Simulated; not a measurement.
BaLiF3:

```xyz
5
Lattice="3.9886 0.0000 0.0000 0.0000 3.9886 0.0000 0.0000 0.0000 3.9886" Properties=species:S:1:pos:R:3 pbc="T T T"
Ba    0.0000    0.0000    0.0000
F     1.9943    0.0000    1.9943
F     1.9943    1.9943    0.0000
F     0.0000    1.9943    1.9943
Li    1.9943    1.9943    1.9943
```

The cell comes from a database or a generator and needn't be the stable form of this composition.

- Program: an electronic-structure code
- Task: relaxation of cell and atoms
- Functional: LDA
- Potentials or basis: built-in PAW
- Cutoff: 420 eV (not typed: the program's choice for these potentials)
- k mesh: 7 × 7 × 7
- Occupations: fermi-dirac, width 0.05 eV
- Spin: no spin polarisation

At the start: volume 12.69 Å³/atom.

Problem. Where does the relaxation end?

Solution. It ends after 6 steps and the volume is 11.75 Å³/atom (-7.4 %); space group Pm-3m (No. 221, to 0.05 Å).

The path:
```tsv
step	energy change (eV)	largest force (eV/Å)	volume (Å³)
1	0.0000	0.0000	63.45
2	-0.1091	0.0000	58.97
3	-0.1085	0.0000	59.10
4	-0.0941	0.0000	59.10
5	-0.0963	0.0000	58.77
6	-0.0945	0.0000	58.77
```

Final structure:
```
Ba F Li
1.0
     3.88799    0.00000    0.00000
     0.00000    3.88799    0.00000
     0.00000    0.00000    3.88799
Ba F Li
1 3 1
Cartesian
  0.0000 0.0000 0.0000
  1.9440 0.0000 1.9440
  1.9440 1.9440 0.0000
  0.0000 1.9440 1.9440
  1.9440 1.9440 1.9440
```

Caveat: the plane-wave basis is chosen anew once the cell has moved, so the energies of steps on either side of that aren't comparable; the pressure holds a Pulay correction of +0.8 GPa for the finite cutoff; the PAW data sets come from PBE, with cores solved anew for the run's functional, which leaves a small shift of forces and pressure.

Timing: the LDA cell relaxation behind this (5 atoms in its input) took 28 s of wall time on 2 threads of Intel Xeon at 2.5 GHz (Skylake/Cascade Lake), with a peak memory of 0.38 GiB. The command was `dft run input.yaml --threads 2 --pin off --max-ram 5632MiB --backend cpu --events-out ev --progress --plain --runs-dir out`. The host was shared, so the time is rough. The program was a development build.
